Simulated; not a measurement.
# How much do the gradients of LiGaSi2O6 depend on the method?

Cell: a COD entry (perhaps calculated rather than measured), ions relaxed with PBE at fixed cell.

```cif
data_LiGaSi2O6
_symmetry_space_group_name_H-M 'C2/c'
_symmetry_Int_Tables_number 15
_cell_length_a 9.6010
_cell_length_b 8.8390
_cell_length_c 5.1030
_cell_angle_alpha 90.000
_cell_angle_beta 110.700
_cell_angle_gamma 90.000
loop_
_atom_site_label
_atom_site_type_symbol
_atom_site_symmetry_multiplicity
_atom_site_Wyckoff_symbol
_atom_site_fract_x
_atom_site_fract_y
_atom_site_fract_z
Li Li 4 e 0.5000 0.7439 0.7500
Ga Ga 4 e 0.5000 0.3923 0.7500
Si Si 8 f 0.3013 0.0910 0.7544
O9 O 8 f 0.1171 0.0823 0.6416
O13 O 8 f 0.3710 0.2559 0.8529
O17 O 8 f 0.3602 0.0286 0.5128
```

One atom of each set is listed; the run and its k-mesh use a cell of 20 atoms with edges of 6.53, 6.53, 5.10 Å.

First run. Method: Kohn–Sham DFT, PBE, plane waves and PAW, scalar-relativistic, 420 eV cutoff, Γ-centred 4×4×5 k-points, Fermi–Dirac smearing 0.02 eV.

```tsv
site	V_zz (10²¹ V/m²)	η
Li	-0.24	0.25
Ga	-5.30	0.46
Si	-2.22	0.32
O9	-6.40	0.69
O13	7.96	0.30
O17	8.18	0.34
```

Second run. The same atoms and settings, except that the functional is r2SCAN and the cutoff is 500 eV.

Task: Given the first result, estimate the second.

Result: 

```csv
site,V_zz,η,change of V_zz
Li,-0.23,0.22,+0.01
Ga,-5.43,0.47,-0.13
Si,-2.23,0.31,-0.01
O9,-6.34,0.69,+0.06
O13,7.85,0.29,-0.11
O17,8.09,0.35,-0.09
```

The largest change of V_zz is on Ga, from -5.30 to -5.43. In per cent, |V_zz| changes by +2 on Ga, 0 on Si, -1 on O (all sites that start above 0.5).

With these PAW files V_zz is typically within 2 to 3 % of all-electron values, but misses above 10 % occur on Li. The database positions were far from equilibrium, so the relaxed structure may not be the compound's real one.
For the first run: At this cell the PBE pressure is 6 GPa (principal stresses up to 11 GPa in size), so with PBE the cell would grow if it were relaxed.
For the second run: The largest force is 0.3 eV/Å, so the atoms aren't at the calculated equilibrium and relaxing them would move these values.

Time and hardware: of two timed runs behind this (inputs of 20 atoms), the shorter needed 78 s of wall time and the longer 4.1 min, on one thread of Intel Xeon Platinum 8488C (Sapphire Rapids). Launch command: `dft run input.yaml --threads 1 --pin off --max-ram 3072MiB --backend cpu --events-out ev --progress --plain --runs-dir out`. The hosts were shared, and the program was a development build.
